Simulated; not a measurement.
## Ti₂AlC (P6_3/mmc), symmetry broken, then relaxed

Level of theory: DFT PBEsol, scalar-relativistic, plane waves, PAW. The runs took a 420 eV cutoff, a Γ-centred 12×12×4 mesh and Gaussian smearing (0.15 eV). No spin polarisation. Energies are free energies at this smearing, counted from the undisturbed cell; pressure is positive in compression.

Reference structure (relaxed at this level; it needn't be the usual structure):

```
Ti Al C
1.0
     3.03791    0.00000    0.00000
    -1.51895    2.63091    0.00000
     0.00000    0.00000   13.63650
Ti Al C
4 2 2
Cartesian
  0.0000 1.7539 1.1356
  1.5190 0.8770 7.9539
  1.5190 0.8770 12.5009
  0.0000 1.7539 5.6826
  0.0000 1.7539 10.2274
  1.5190 0.8770 3.4091
  0.0000 0.0000 0.0000
  0.0000 0.0000 6.8183
```

The atoms are displaced (Å, in the unstrained cell):

| atom | ux | uy | uz |
| --- | --- | --- | --- |
| Ti1 | -0.005 | -0.002 | -0.017 |
| Ti2 | 0.021 | 0.006 | 0.017 |
| Ti3 | -0.006 | 0.007 | 0.022 |
| Ti4 | 0.006 | -0.017 | 0.000 |
| Al5 | -0.001 | -0.008 | -0.016 |
| Al6 | 0.028 | 0.004 | -0.001 |
| C7 | -0.012 | -0.039 | -0.001 |
| C8 | -0.031 | 0.049 | -0.004 |

Cell and atoms are then relaxed.

Does the relaxation return to the undisturbed structure?

Yes (up to a choice of domain or origin): same space group and volume, and an energy 0.0 meV/atom from it. The disturbance itself cost 9.9 meV/atom. The final space group reads P6_3/mmc (tolerance 0.05 Å) and the volume changes by -0.03 %.

Final structure:

```
Ti Al C
1.0
     3.03751   -0.00001    0.00000
    -1.51877    2.63061    0.00000
     0.00000    0.00000   13.63591
Ti Al C
4 2 2
Cartesian
  0.0000 1.7537 1.1363
  1.5187 0.8769 7.9542
  1.5188 0.8769 12.4996
  0.0000 1.7537 5.6817
  0.0000 1.7538 10.2269
  1.5187 0.8768 3.4090
  0.0000 0.0000 0.0000
  1.5187 2.6306 6.8179
```

The relaxation, step by step (energy from the first step; small jumps at an unchanged geometry come where the plane waves are selected anew for the new cell):

| step | ΔE (meV/atom) | largest force component (eV/Å) | pressure (GPa) |
| --- | --- | --- | --- |
| 1 | 0.0 | 0.961 | 0.58 |
| 2 | -6.7 | 0.496 | 0.66 |
| 3 | -9.9 | 0.010 | -0.08 |
| 4 | -9.9 | 0.002 | 0.01 |
| 5 | -9.9 | 0.002 | 0.01 |

Frames along the relaxation (Å, eV/Å):

```xyz
8
Lattice="3.038 0.000 0.000 -1.519 2.631 0.000 0.000 0.000 13.636" Properties=species:S:1:pos:R:3:forces:R:3 pbc="T T T" step=1
Ti   -0.005    1.752    1.119   -0.027   -0.294    0.486
Ti    1.540    0.883    7.971   -0.513    0.300   -0.320
Ti    1.513    0.884   12.523   -0.035   -0.448   -0.610
Ti    0.006    1.737    5.682   -0.235    0.642    0.027
Al   -0.001    1.746   10.211    0.016    0.034    0.260
Al    1.547    0.881    3.408   -0.078   -0.030   -0.059
C    -0.012   -0.039   -0.001    0.117    0.756    0.047
C    -0.031    0.049    6.814    0.754   -0.961    0.170
8
Lattice="3.038 0.003 0.002 -1.516 2.620 0.000 0.008 0.003 13.616" Properties=species:S:1:pos:R:3:forces:R:3 pbc="T T T" step=2
Ti    0.015    1.756    1.137   -0.076   -0.199   -0.131
Ti    1.528    0.869    7.946   -0.223    0.222    0.060
Ti    1.539    0.888   12.474   -0.027   -0.213    0.198
Ti    0.004    1.736    5.670   -0.160    0.296   -0.090
Al    0.010    1.756   10.246    0.005   -0.020   -0.317
Al    1.505    0.870    3.394    0.058    0.020    0.079
C     0.009   -0.014   -0.006    0.045    0.391    0.066
C    -0.017    0.019    6.800    0.378   -0.496    0.136
8
Lattice="3.038 -0.001 0.000 -1.519 2.633 0.000 0.000 0.000 13.631" Properties=species:S:1:pos:R:3:forces:R:3 pbc="T T T" step=3
Ti    0.000    1.755    1.136   -0.001    0.001   -0.008
Ti    1.519    0.878    7.951   -0.002   -0.003   -0.004
Ti    1.520    0.878   12.494   -0.003   -0.003    0.010
Ti   -0.001    1.755    5.679    0.002    0.002    0.003
Al    0.000    1.756   10.223    0.001    0.001   -0.004
Al    1.518    0.876    3.408    0.001    0.001    0.000
C     0.000    0.000    0.000    0.001    0.001    0.000
C     0.000    0.000    6.815    0.001    0.000    0.002
8
Lattice="3.038 0.000 0.000 -1.519 2.631 0.000 0.000 0.000 13.636" Properties=species:S:1:pos:R:3:forces:R:3 pbc="T T T" step=4
Ti    0.000    1.754    1.136    0.000    0.000    0.001
Ti    1.519    0.877    7.954    0.000    0.000    0.002
Ti    1.519    0.877   12.500    0.000    0.000   -0.001
Ti    0.000    1.754    5.682    0.000    0.000   -0.002
Al    0.000    1.754   10.227    0.000    0.000    0.000
Al    1.519    0.877    3.409    0.000    0.000    0.000
C     0.000    0.000    0.000    0.000    0.000    0.000
C     0.000    0.000    6.818    0.000    0.000    0.000
8
Lattice="3.038 0.000 0.000 -1.519 2.631 0.000 0.000 0.000 13.636" Properties=species:S:1:pos:R:3:forces:R:3 pbc="T T T" step=5
Ti    0.000    1.754    1.136    0.000    0.000    0.001
Ti    1.519    0.877    7.954    0.000    0.000    0.002
Ti    1.519    0.877   12.500    0.000    0.000   -0.001
Ti    0.000    1.754    5.682    0.000    0.000   -0.002
Al    0.000    1.754   10.227    0.000    0.000    0.000
Al    1.519    0.877    3.409    0.000    0.000    0.000
C     0.000    0.000    0.000    0.000    0.000    0.000
C     0.000    0.000    6.818    0.000    0.000    0.000
```

Cost: 3 runs of about 13 core-minutes in all, on Arm Neoverse V2 (shared hosts).